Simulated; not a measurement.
Space group R-3m:H (No. 166). a = 3.557 Å, b = 3.557 Å, c = 17.567 Å, α = 90.00°, β = 90.00°, γ = 120.00°
```csv
atom,site,symmetry,x,y,z
Zn,3a,-3m,0.0000,0.0000,0.0000
Cl,6c,3m,0.3333,0.6667,0.9220
```

Equation of state of this ZnCl$_{2}$ structure (not necessarily the ground state), with shape and atoms relaxed at each volume where symmetry leaves them free. Method: DFT PBE+D3(BJ), scalar-relativistic, plane waves, PAW.

Cutoff 420 eV; k points 9×9×9 on the computed 3-atom cell (Γ-centred); Gaussian smearing, width 0.02 eV; no spin polarisation.

```
V (Å³/atom) E − E(largest V) (meV/atom) P (GPa) gap on mesh (eV)
     18.819                        21.92     4.62              4.22
     19.461                         6.89     2.96              4.29
     20.102                        -2.23     1.67              4.26
     20.744                        -6.87     0.72              4.24
     21.385                        -8.19    -0.01              4.21
     22.027                        -7.17    -0.47              4.20
     22.668                        -4.64    -0.76              4.20
     23.524                         0.00    -0.97              4.20
```

Fit a third-order Birch–Murnaghan equation to E(V).

V0 = 21.40 Å³/atom, B0 = 19 GPa, B0' = 11.5. B0' is unusual or poorly fixed by this range.

Cost: 8 runs of about 3.5 core-minutes in all, on Arm Neoverse V1 (shared hosts).